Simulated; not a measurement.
KNi2S2:

```xyz
5
Lattice="-1.8955 1.8955 6.4145 1.8955 -1.8955 6.4145 1.8955 1.8955 -6.4145" Properties=species:S:1:pos:R:3 pbc="T T T"
Ni    1.8955    0.0000    3.2073
Ni    0.0000    1.8955    3.2073
K     0.0000    0.0000    0.0000
S     0.0000    0.0000    8.2106
S     0.0000    0.0000    4.6184
```

```yaml
Program: an electronic-structure code
Task: relaxation of cell and atoms
Functional: BLYP
Dispersion: D4
Potentials_or_basis: built-in PAW
Cutoff: "420 eV (not typed: the program's choice for these potentials)"
k_mesh: 10 × 10 × 10
Occupations: fermi-dirac, width 0.05 eV
Spin: collinear spin, ferromagnetic start
Starting_moments: "[1.0, 1.0, 0.0, 0.0, 0.0] μB"
```

At the start: volume 18.44 Å³/atom.

Task: How do energy, volume and symmetry change on relaxing?

Result: It ends after 10 steps; space group I4/mmm (No. 139, to 0.05 Å); moment 1.00 μB per cell.

The path:
```tsv
step	energy change (eV)	largest force (eV/Å)	volume (Å³)
1	0.0000	0.8975	92.19
2	-0.0873	0.3443	94.45
3	-0.1055	0.0246	93.56
4	-0.1064	0.0135	93.02
5	-0.1068	0.0226	92.88
6	-0.1077	0.0332	92.73
7	-0.1097	0.0670	92.66
8	-0.1150	0.0494	92.33
9	-0.1154	0.0028	92.19
10	-0.1154	0.0028	92.19
```

Final structure:
```yaml
crystal:
  lattice:
    - [-1.91001, 1.91001, 6.31732]
    - [1.91001, -1.91001, 6.31732]
    - [1.91001, 1.91001, -6.31732]
  atoms:
    - { symbol: Ni, position: [0.25000, 0.75000, 0.50000] }
    - { symbol: Ni, position: [0.75000, 0.25000, 0.50000] }
    - { symbol: K, position: [0.00000, 0.00000, 0.00000] }
    - { symbol: S, position: [0.65141, 0.65141, 0.00000] }
    - { symbol: S, position: [0.34859, 0.34859, 0.00000] }
```

Caveat: the plane-wave basis is chosen anew once the cell has moved, so the energies of steps on either side of that aren't comparable; the PAW data sets come from PBE, with cores solved anew for the run's functional, which leaves a small shift of forces and pressure.

Cost: the BLYP+D4 cell relaxation behind this (5 atoms in its input) took 70 s of wall time on 2 threads of AMD EPYC 9R45 (Zen 5), with a peak memory of 0.81 GiB. The command was `dft run input.yaml --threads 2 --pin off --max-ram 5632MiB --backend cpu --events-out ev --progress --plain --runs-dir out`. The host was shared, and the program was a development build.
